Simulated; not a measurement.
# Property card for TePb$_{2}$Se

The calculation used an electronic-structure code, DFT r2SCAN, scalar-relativistic, plane waves, PAW.

Cutoff 500 eV; k points 9×9×9 on the computed 4-atom cell (Γ-centred); Gaussian smearing, width 0.02 eV; no spin polarisation.

The structure is relaxed at this level of theory with its symmetry kept. Whether it is the stable form of this composition wasn't checked.

It takes space group R-3m (No. 166, trigonal). Conventional cell: a = 4.494 Å, b = 4.494 Å, c = 21.997 Å, α = 90.00°, β = 90.00°, γ = 120.00°. Around Te (site symmetry -3m) lie 6 Pb at 3.25 Å. Pb (site symmetry 3m) has 3 Se at 3.11 Å and 3 Te at 3.25 Å as nearest neighbours. Se (site symmetry -3m) has 6 Pb at 3.11 Å as nearest neighbours.

| Property | Result |
| --- | --- |
| Volume per atom | 32.07 Å³ |
| Formation energy from the elements' standard states (uncorrected) | -0.582 eV/atom |
| Generalised Kohn–Sham band gap | 0.88 eV, indirect from Γ to F |
| Löwdin character of the top 1 eV of the valence band | Te 5p 42 %, Se 4p 34 %, Pb 6s 14 %, Pb 6p 9 % |
| Löwdin character of the lowest 1 eV of the conduction band | Pb 6p 77 % |
| Electron masses at the edge by Cartesian direction of the standard setting (m_e; degenerate bands sorted by energy; no spin-orbit coupling) | x: 0.20; y: 0.14; z: 0.13 |
| Hole masses at the edge by Cartesian direction of the standard setting (m_e; degenerate bands sorted by energy; no spin-orbit coupling) | x: 0.10; y: 0.10; z: 0.36 |
| Bulk modulus | 46 GPa |
| Its pressure derivative | 4.4 |
| Bader charges (e) | Te (1 in the cell) -0.79, Pb (2 in the cell) 0.87, Se (1 in the cell) -0.95 |

Spin-orbit coupling is left out, which matters for the bands of heavy elements.

Cost: 8 runs of about 20 core-minutes in all, on Arm Neoverse V1 (shared hosts).